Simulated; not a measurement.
A plane-wave DFT run (scalar-relativistic PAW potentials unless the input names others): input and command.

```yaml
crystal:
  lattice:
    - [0.0, 4.4385814704, 4.4385814704]
    - [4.4385814704, 0.0, 4.4385814704]
    - [4.4385814704, 4.4385814704, 0.0]
  atoms:
    - { symbol: Kx, position: [0.5, 0.5, 0.5] }
    - { symbol: Rb, position: [0.75, 0.75, 0.75] }
    - { symbol: Rb, position: [0.25, 0.25, 0.25] }
    - { symbol: Ga, position: [0.0, 0.0, 0.0] }
    - { symbol: F, position: [0.7843501835, 0.2156498165, 0.7843501835] }
    - { symbol: F, position: [0.2156498165, 0.2156498165, 0.7843501835] }
    - { symbol: F, position: [0.7843501835, 0.7843501835, 0.2156498165] }
    - { symbol: F, position: [0.7843501835, 0.2156498165, 0.2156498165] }
    - { symbol: F, position: [0.2156498165, 0.7843501835, 0.2156498165] }
    - { symbol: F, position: [0.2156498165, 0.7843501835, 0.7843501835] }
basis:
  ecutwfc: 500
kpoints:
  mp_grid: { grid: [6, 6, 6] }
hamiltonian:
  xc: r2scan
scf:
  occupations: { method: gaussian, width: 0.02 }
  max_iter: 60
output:
  forces: true
  eigenvalues: true
  stress: true
relax:
  adjacent_minimum: "off"
  f_tol: 0.01
  max_steps: 30
```

```bash
dft run input.yaml --threads 2 --pin off --max-ram 5120MiB --backend cpu --events-out ev --progress --plain --runs-dir out
```

Q: What is wrong with this input?

A: The program refuses it, because of an unknown element (crystal.atoms[0].symbol: "K" → "Kx"). With the sound run's settings it is accepted.

Abridged log:
```
Error: YAML parse error: error: line 7 column 17: `Kx` is not an element symbol (H … Og, case-exact)
 --> <input>:7:17
  |
5 |     - [4.4385814704, 4.4385814704, 0.0]
6 |   atoms:
7 |     - { symbol: Kx, position: [0.5, 0.5, 0.5] }
  |                 ^ `Kx` is not an element symbol (H … Og, case-exact)
8 |     - { symbol: Rb, position: [0.75, 0.75, 0.75] }
9 |     - { symbol: Rb, position: [0.25, 0.25, 0.25] }
  |
```